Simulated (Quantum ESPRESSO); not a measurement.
A calculation with Quantum ESPRESSO 7.5 of SnP (ASE script, structure typed inline):

File run.py:

```python
import numpy as np
from ase.calculators.espresso import Espresso, EspressoProfile
from ase import Atoms

atoms = Atoms(['Sn', 'P'],
              cell=[[0.0, 2.7793363473, 2.7793363473], [2.7793363473, 0.0, 2.7793363473], [2.7793363473, 2.7793363473, 0.0]],
              scaled_positions=[[0.5, 0.5, 0.5], [0.0, 0.0, 0.0]],
              pbc=True)

input_data = {
    'control': {'calculation': 'scf', 'prefix': 'pwscf', 'outdir': './tmp', 'tprnfor': True, 'tstress': True, 'disk_io': 'nowf'},
    'system': {'ecutwfc': 60.0, 'ecutrho': 480.0, 'nbnd': 16, 'occupations': 'smearing', 'smearing': 'fd', 'degauss': 0.00367493},
    'electrons': {'conv_thr': 4e-10, 'electron_maxstep': 120, 'mixing_beta': 0.5},
}
pseudopotentials = {'Sn': 'Sn_pbe_v1.uspp.F.UPF', 'P': 'P.pbe-n-rrkjus_psl.1.0.0.UPF'}
profile = EspressoProfile(command='pw.x', pseudo_dir='pseudo')
atoms.calc = Espresso(profile=profile, input_data=input_data, pseudopotentials=pseudopotentials, kpts=(8, 8, 8), koffset=(0, 0, 0))

print(f'energy {atoms.get_potential_energy():.8f} eV')
print('forces (eV/A)')
print(np.round(atoms.get_forces(), 6))
print('stress (eV/A^3, Voigt)')
print(np.round(atoms.get_stress(), 8))
print(f'Fermi level {atoms.calc.get_fermi_level():.4f} eV')
```

Potentials or basis: SSSP 1.3 efficiency PBE.

Run with:

```console
$ OMP_NUM_THREADS=1 python run.py
```

The cell comes from a database or a generator and needn't be the stable form of this composition.

Question: Write the same calculation in another form: native input, structure typed inline.

Answer: As run:

The input pw.in:

```
&CONTROL
  calculation = 'scf'
  prefix = 'pwscf'
  outdir = './tmp'
  pseudo_dir = './pseudo'
  tprnfor = .true.
  tstress = .true.
  disk_io = 'low'
/
&SYSTEM
  ibrav = 0
  nat = 2
  ntyp = 2
  ecutwfc = 60
  ecutrho = 480
  nbnd = 16
  occupations = 'smearing'
  smearing = 'fd'
  degauss = 0.00367493
/
&ELECTRONS
  conv_thr = 4d-10
  electron_maxstep = 120
  mixing_beta = 0.5
/
ATOMIC_SPECIES
Sn   118.7100 Sn_pbe_v1.uspp.F.UPF
P     30.9738 P.pbe-n-rrkjus_psl.1.0.0.UPF
CELL_PARAMETERS angstrom
   0.0000000000    2.7793363473    2.7793363473
   2.7793363473    0.0000000000    2.7793363473
   2.7793363473    2.7793363473    0.0000000000
ATOMIC_POSITIONS crystal
Sn     0.5000000000    0.5000000000    0.5000000000
P      0.0000000000    0.0000000000    0.0000000000
K_POINTS automatic
8 8 8 0 0 0
```

The input pp_density.in:

```
&INPUTPP
  prefix = 'pwscf'
  outdir = './tmp'
  filplot = 'density.dat'
  plot_num = 0
/
&PLOT
  nfile = 1
  filepp(1) = 'density.dat'
  iflag = 3
  output_format = 6
  fileout = 'density.cube'
/
```

pp_potential.in

```
&INPUTPP
  prefix = 'pwscf'
  outdir = './tmp'
  filplot = 'potential.dat'
  plot_num = 11
/
&PLOT
  nfile = 1
  filepp(1) = 'potential.dat'
  iflag = 3
  output_format = 6
  fileout = 'potential.cube'
/
```

Potentials or basis: SSSP 1.3 efficiency PBE.

Launch:

```sh
$ OMP_NUM_THREADS=1 pw.x -in pw.in > pw.out
$ OMP_NUM_THREADS=1 pp.x -in pp_density.in > pp_density.out
$ OMP_NUM_THREADS=1 pp.x -in pp_potential.in > pp_potential.out
```

Both were run:

|  | ASE script, structure typed inline | native input, structure typed inline |
| --- | --- | --- |
| Pressure | 1.4 GPa | 1.4 GPa |
| Band gap on the k mesh | none (metal or under the smearing width) | none (metal or under the smearing width) |

Keys that steer only the numerical path or the files written may differ.

Time and hardware: of two timed runs behind this (PBE single point; inputs of 2 atoms), the shorter took 21 s of wall time and the longer 22 s, on one thread of Intel Xeon 6975P-C (Granite Rapids). The hosts were shared, so the times are rough.
